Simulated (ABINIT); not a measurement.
The system is Mo2C.

```xyz
3
Lattice="3.0560 0.0000 0.0000 -1.5280 2.6466 0.0000 0.0000 0.0000 4.6390" Properties=species:S:1:pos:R:3 pbc="T T T"
Mo    1.5280    0.8822    3.4803
Mo    0.0000    1.7644    1.1587
C     0.0000    0.0000    2.3195
```

The cell comes from a database or a generator and needn't be the stable form of this composition.

Base run:

| Item | Value |
| --- | --- |
| Program | ABINIT 10.8.3 (patched build) |
| Functional | LDA |
| Potentials or basis | PseudoDojo NC SR LDA v0.4 stringent |
| Cutoff | 1007 eV |
| k mesh | 8 × 8 × 4 |
| Occupations | fermi-dirac, width 0.05 eV |
| Spin | no spin polarisation |

Its results: band gap on the k mesh none (metal or under the smearing width); pressure -10.4 GPa; largest force 0.311 eV/Å.

Problem. The run is repeated on the same cell with these changes: functional from LDA to PBEsol; potentials or basis from PseudoDojo NC SR LDA v0.4 stringent to PseudoDojo NC SR PBEsol v0.4.1 standard. What comes out?

Solution. Band gap on the k mesh none (metal or under the smearing width); pressure -5.7 GPa; largest force 0.212 eV/Å.

Wall time of the runs with 3 atoms in the input: PBEsol single point, 9.3 s; LDA single point, 9.7 s. They ran on 4 MPI ranks of AMD EPYC 9R45 (Zen 5). Launch command: `mpirun --bind-to none -np 4 abinit run.abi > log 2>&1`. The times give a sense of scale, and aren't a controlled comparison. The hosts were shared, so the times are rough.
